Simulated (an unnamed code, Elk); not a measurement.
**Density of states of Bi**

```
Bi
1.0
     3.48860   -3.13258    0.00000
     3.48860    3.13258    0.00000
    -1.26023    0.00000    3.11355
Bi
2
Direct
  0.24694 0.24694 0.14262
  0.75306 0.75306 0.85738
```

The cell is the one relaxed in the Materials Project (mp-23157), not relaxed further here; entries there can be hypothetical.

Spin–orbit coupling is left out, though it moves levels of the heavy atoms by tenths of an eV or more.

These are results of Elk 11.2.3 with local patches, DFT, PBE, all-electron APW+lo, Dirac cores, scalar-relativistic bands, not measurements.

Settings: a Γ-centred 7×7×9 k mesh, Fermi–Dirac smearing of 0.0816 eV, R·Kmax = 8 on the mean sphere radius, lmax = 10, no spin polarisation; the unnamed code's LAPW agrees with Elk's plain run of this crystal in finding no gap (where the two part, Elk's levels and gaps are left out).

States per eV and cell, averaged over 0.4 eV, from -9.8 to 5.9 eV, with energies (bin centres) from the Fermi level; empty bins are left out. The partial columns, the largest 4 alone, are parts inside the muffin-tin spheres by angular momentum, or the part between the spheres (interstitial), summed over atoms of an element.

```
E (eV)  total  Bi p  interstitial  Bi s  Bi d
  -9.7   0.97  0.02          0.16  0.78  0.00
  -9.3   1.02  0.02          0.15  0.84  0.00
  -8.9   0.64  0.01          0.09  0.54  0.00
  -8.5   0.18  0.00          0.02  0.15  0.00
  -8.1   0.00  0.00          0.00  0.00  0.00
  -5.0   0.01  0.00          0.00  0.00  0.00
  -4.7   0.11  0.05          0.06  0.00  0.00
  -4.3   0.53  0.24          0.28  0.01  0.00
  -3.9   1.17  0.54          0.60  0.02  0.01
  -3.5   1.27  0.59          0.63  0.03  0.01
  -3.1   1.39  0.66          0.67  0.04  0.02
  -2.7   1.78  0.87          0.83  0.05  0.02
  -2.3   1.59  0.78          0.73  0.05  0.02
  -2.0   1.41  0.70          0.63  0.05  0.03
  -1.6   1.68  0.85          0.73  0.06  0.03
  -1.2   1.44  0.73          0.61  0.06  0.03
  -0.8   1.03  0.53          0.43  0.04  0.03
  -0.4   1.11  0.57          0.46  0.05  0.03
   0.0   1.26  0.65          0.52  0.06  0.04
   0.4   1.33  0.69          0.53  0.06  0.04
   0.7   0.95  0.50          0.37  0.04  0.03
   1.1   0.78  0.41          0.31  0.03  0.03
   1.5   1.12  0.58          0.45  0.04  0.05
   1.9   1.65  0.86          0.66  0.04  0.07
   2.3   2.02  1.05          0.81  0.04  0.09
   2.7   1.87  1.00          0.74  0.03  0.08
   3.1   1.59  0.89          0.60  0.02  0.07
   3.4   1.39  0.78          0.52  0.02  0.06
   3.8   1.14  0.66          0.41  0.01  0.04
   4.2   1.01  0.59          0.36  0.01  0.04
   4.6   0.79  0.42          0.32  0.00  0.04
   5.0   0.62  0.19          0.35  0.00  0.06
   5.4   0.74  0.11          0.50  0.01  0.11
   5.8   1.03  0.11          0.71  0.01  0.16
```

Q: Which of the resolved shells contributes most within 0.3 eV of the Fermi level?

A: Bi p, with 51 % of all states there; Bi s follows with 5 %.

Wall times with 2 atoms in the input: unnamed code, 69 s, on one thread (processor not recorded). Time covers all that its run computed. The unnamed code was a development build.
